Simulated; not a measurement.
# TaSe2: equation of state with PBEsol

Crystal: TaSe2.

```
CELL_PARAMETERS angstrom
3.50985 0.00000 0.00000
-1.75492 3.03962 0.00000
0.00000 0.00000 6.59960
ATOMIC_POSITIONS crystal
Ta 0.00000 0.00000 0.00000
Se 0.33333 0.66667 0.24661
Se 0.66667 0.33333 0.75339
```

The cell is a database's computed one.

```json
{
 "Program": "unnamed code",
 "Task": "equation of state",
 "Functional": "PBEsol",
 "Potentials or basis": "all-electron LAPW, scalar-relativistic",
 "Basis error allowed": "0.002 eV/atom",
 "k mesh": "9 × 9 × 4",
 "Occupations": "fermi-dirac, width 0.05 eV",
 "Spin": "no spin polarisation"
}
```

| Item | Value |
| --- | --- |
| Equilibrium volume | 22.88 Å³/atom |
| Bulk modulus at fixed shape and positions | 107 GPa |
| Pressure derivative of the bulk modulus | 4.1 |

Energy against volume, from the lowest point:
```csv
volume (Å³/atom),energy (meV/atom)
22.061,10.28
22.531,1.66
23.000,0.00
23.469,4.61
23.939,14.84
24.408,30.18
24.878,50.07
```

All runs of the series together: 2.5 min on 2 threads of Arm Neoverse V1, with other jobs on the host.

Caveat: the cell was scaled at fixed shape and fractional positions, which overstates the stiffness of a crystal with free parameters, most of all of layers and chains; this functional lacks dispersion, which binds the layers, so the pressure and a relaxed spacing across them are unreliable. The run has no spin-orbit coupling, so splittings on Ta are missing.
